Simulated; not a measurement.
# NaLaMgWO6 — ¹³⁹La NMR of the central transition

Cell: a computed structure from the Materials Project (it need not be an observed phase), atoms as given.

Space group P4/nmm:1 (No. 129); a = 5.6035, c = 8.0198 Å.

| site | Wyckoff | site symmetry | x | y | z |
| --- | --- | --- | --- | --- | --- |
| Na | 2b | -4m2 | 0.0000 | 0.0000 | 0.5000 |
| La | 2a | -4m2 | 0.0000 | 0.0000 | 0.0000 |
| Mg | 2c | 4mm | 0.0000 | 0.5000 | 0.2552 |
| W | 2c | 4mm | 0.0000 | 0.5000 | 0.7431 |
| O9 | 8j | ..m | 0.2435 | 0.2565 | 0.7704 |
| O11 | 2c | 4mm | 0.0000 | 0.5000 | 0.9965 |
| O13 | 2c | 4mm | 0.0000 | 0.5000 | 0.5099 |

One atom of each set is listed.

Computed with an electronic-structure code: DFT, PBE, plane waves and PAW, scalar-relativistic, 420 eV cutoff, Γ-centred 4×4×3 k-points, Fermi–Dirac smearing 0.02 eV.

¹³⁹La has I = 7/2 and Q = 206.0 mb (Pyykkö 2018); at 11.7 T its Larmor frequency is ν₀ = 70.9 MHz (from the bare nuclear moment; shielding lowers the observed one by a per cent or two). Only the quadrupole interaction is simulated: positions count from each site's isotropic chemical shift, and J coupling is left out, as are shift anisotropy and dipolar coupling, which fast spinning averages.

Simulated pattern of one La site (fast magic-angle spinning, Gaussian broadening 0.02 kHz):

```
offset (kHz)  height
      -1.115       0
      -1.071       4
      -1.027       6
      -0.983       6
      -0.939       7
      -0.895       7
      -0.851       7
      -0.807       7
      -0.763       8
      -0.719       8
      -0.675      85
      -0.631      74
      -0.587      54
      -0.543      48
      -0.499      45
      -0.455      44
      -0.411      44
      -0.367      46
      -0.323      49
      -0.279      54
      -0.235      66
      -0.191     100
      -0.147      92
      -0.103       0
```

(1) Which |C_Q| and η does the pattern imply?

Results:

(1) The pattern spans 0.924 kHz before broadening and its centre of gravity is at -0.431 kHz, which fixes P_Q; the places of the horns and steps fix η. That gives P_Q = 3.46 MHz, |C_Q| = 3.46 MHz and η = 0.00. The sign of C_Q can't be read from the pattern.

An axis of threefold or higher order runs through La, so V_zz lies along it and η is zero.

The largest force is 0.9 eV/Å, so the atoms aren't at the calculated equilibrium and relaxing them would move these values. Without spin–orbit coupling (the program notes it for La) the gradients can shift by some per cent, and by up to a factor of two, as the program warns.

The run took 30 s of wall time (30 s of CPU time) and 0.74 GiB at its peak, on 1 thread of Arm Neoverse V2 (aarch64; 8 cores open to the job, memory cap 2.5 GiB, no GPU), a shared host with a load of 1.3 a core.
